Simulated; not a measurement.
Run this with the program, Python API and show what comes out.

The script, `cabi2o4.py`:
```python
from pathlib import Path
import warnings

import dft
from ase.data import atomic_numbers
import numpy as np
import spglib


def main() -> None:
    warnings.simplefilter("ignore", dft.DeckWarning)

    crystal = (
        dft.Lattice.from_parameters(7.06848, 7.06848, 7.06848, alpha=60.0, beta=60.0, gamma=60.0)
        .atom("Ca", [0.75, 0.75, 0.75])
        .atom("Ca", [0.5, 0.5, 0.5])
        .atom("Bi", [0.125, 0.125, 0.625])
        .atom("Bi", [0.125, 0.625, 0.125])
        .atom("Bi", [0.125, 0.125, 0.125])
        .atom("Bi", [0.625, 0.125, 0.125])
        .atom("O", [0.367081, 0.898756, 0.367081])
        .atom("O", [0.367081, 0.367081, 0.367081])
        .atom("O", [0.898756, 0.367081, 0.367081])
        .atom("O", [0.882919, 0.882919, 0.351244])
        .atom("O", [0.351244, 0.882919, 0.882919])
        .atom("O", [0.882919, 0.882919, 0.882919])
        .atom("O", [0.367081, 0.367081, 0.898756])
        .atom("O", [0.882919, 0.351244, 0.882919])
    )

    calculation = (
        crystal.calculation()
        .pseudopotentials("paw")
        .kpoints(spacing=0.44)
        .functional("PBEsol")
        .occupations("Fixed")
        .potential_components()
        .potential()
        .density()
        .band_densities([("v1", "v1"), ("c1", "c1")])
    )
    res = calculation.run(threads=1)
    data = res.report

    print("%-22s %14.5f eV" % ("F = E - TS", data["free_energy_ev"]))
    print("%-22s %14.5f eV" % ("E", data["internal_energy_ev"]))
    print("%-22s %14.5f eV" % ("Harris-Foulkes", data["harris_foulkes_ev"]))
    print("%-22s %14.5f eV" % ("Fermi level", data["fermi_energy_ev"]))

    folder = Path(res.write_results("parts"))
    text = (folder / "v_comp_z.tsv").read_text().splitlines()
    rows = np.array([line.split() for line in text if not line.startswith("#")], dtype=float)
    print(text[0])
    print(np.array2string(rows[:: max(len(rows) // 12, 1)], precision=3, suppress_small=True))

    v = res.potential()
    line = v.v_es_ev.mean(axis=(0, 1))
    print("planar mean of the electrostatic potential along the third grid axis (eV):")
    print(np.round(line[:: max(len(line) // 12, 1)], 3))

    rho = res.density()
    total = sum(ch.density_e_per_ang3 for ch in rho.channels[:2]) if len(rho.channels) < 3 else rho.channels[0].density_e_per_ang3
    print("grid", rho.dims, "electrons", round(float(total.mean() * rho.cell_volume_ang3), 4))
    print(f"density range {total.min():.4f} to {total.max():.4f} e/A^3")
    print(np.array2string(total[:: max(rho.dims[0] // 8, 1), :: max(rho.dims[1] // 8, 1), 0], precision=3, suppress_small=True))

    for name, window in zip(("top filled band", "lowest empty band"), res.band_densities().windows):
        field = window.outcome.density.channels[0].density_e_per_ang3
        ratio = field.mean() ** 2 / np.mean(field ** 2)
        print(f"{name}: band {window.window.first}, participation ratio {ratio:.3f} of the cell")

    spg_cell = (res.lattice.cell_ang, [s.position_frac for s in res.lattice.sites], [atomic_numbers[s.symbol] for s in res.lattice.sites])
    found = spglib.get_symmetry_dataset(spg_cell, symprec=1e-3)
    print(found.international, found.number, "point group", found.pointgroup)
    for site, letter, group in zip(res.lattice.sites, found.wyckoffs, found.site_symmetry_symbols):
        print(f"  {site.symbol:2s} Wyckoff {letter}  site symmetry {group}")


if __name__ == "__main__":
    main()
```

```console
$ python cabi2o4.py
F = E - TS               -57044.79012 eV
E                        -57044.79012 eV
Harris-Foulkes           -57044.79012 eV
Fermi level                   7.80498 eV
# z_ang	v_loc[eV]	v_h[eV]	v_xc[eV]
[[  0.     -7.02   11.7   -10.262]
 [  0.589 -22.127  19.262 -10.371]
 [  1.178 -22.127  19.262 -10.371]
 [  1.767  -7.02   11.7   -10.262]
 [  2.356  -1.723   6.4   -10.697]
 [  2.945   7.845  -2.673 -10.424]
 [  3.534  20.501 -14.165  -8.98 ]
 [  4.123  24.542 -20.526  -7.788]
 [  4.712  24.542 -20.526  -7.788]
 [  5.301  20.501 -14.165  -8.98 ]
 [  5.89    7.845  -2.673 -10.424]
 [  6.479  -1.723   6.4   -10.697]]
planar mean of the electrostatic potential along the third grid axis (eV):
[ 4.681 -2.865 -2.865  4.681  4.677  5.172  6.337  4.016  4.016  6.337
  5.172  4.677]
grid (48, 48, 48) electrons 128.0
density range 0.0087 to 8.2255 e/A^3
[[0.049 0.149 0.39  0.109 0.027 0.109 0.39  0.149]
 [0.149 1.103 1.094 0.125 0.125 1.094 1.103 0.149]
 [0.39  1.094 0.39  0.851 0.39  1.094 0.39  0.851]
 [0.109 0.125 0.851 0.851 0.125 0.109 0.481 0.481]
 [0.027 0.125 0.39  0.125 0.027 0.038 0.085 0.038]
 [0.109 1.094 1.094 0.109 0.038 0.026 0.026 0.038]
 [0.39  1.103 0.39  0.481 0.085 0.026 0.085 0.481]
 [0.149 0.149 0.851 0.481 0.038 0.038 0.481 0.851]]
top filled band: band 64, participation ratio 0.111 of the cell
lowest empty band: band 65, participation ratio 0.437 of the cell
Fd-3m 227 point group m-3m
  Ca Wyckoff a  site symmetry -43m
  Ca Wyckoff a  site symmetry -43m
  Bi Wyckoff d  site symmetry .-3m
  Bi Wyckoff d  site symmetry .-3m
  Bi Wyckoff d  site symmetry .-3m
  Bi Wyckoff d  site symmetry .-3m
  O  Wyckoff e  site symmetry .3m
  O  Wyckoff e  site symmetry .3m
  O  Wyckoff e  site symmetry .3m
  O  Wyckoff e  site symmetry .3m
  O  Wyckoff e  site symmetry .3m
  O  Wyckoff e  site symmetry .3m
  O  Wyckoff e  site symmetry .3m
  O  Wyckoff e  site symmetry .3m
```

Caveats:
- Total energies depend on the potentials; only differences at equal settings carry meaning. A total without «per atom» is that of the cell as typed.
- With fixed filling the reported Fermi level is the top filled level among the k-points of the SCF.
- Only differences from the Fermi energy are physical; the zero of the scale is a convention.
- The fields are valence quantities on the plane-wave grid; their values near the nuclei depend on the potentials.
- The structure comes from a database of computed cells and needn't be a stable or known phase.
- Gaps and levels are Kohn-Sham values on a finite set of k-points, without spin-orbit coupling.
- It ran for 2.2 s on 1 thread of AMD EPYC 9R45 96-Core Processor (Zen 5) (shared host), peak memory 0.56 GiB.

(Lines on the test bed's own set-up are left out of the output.)
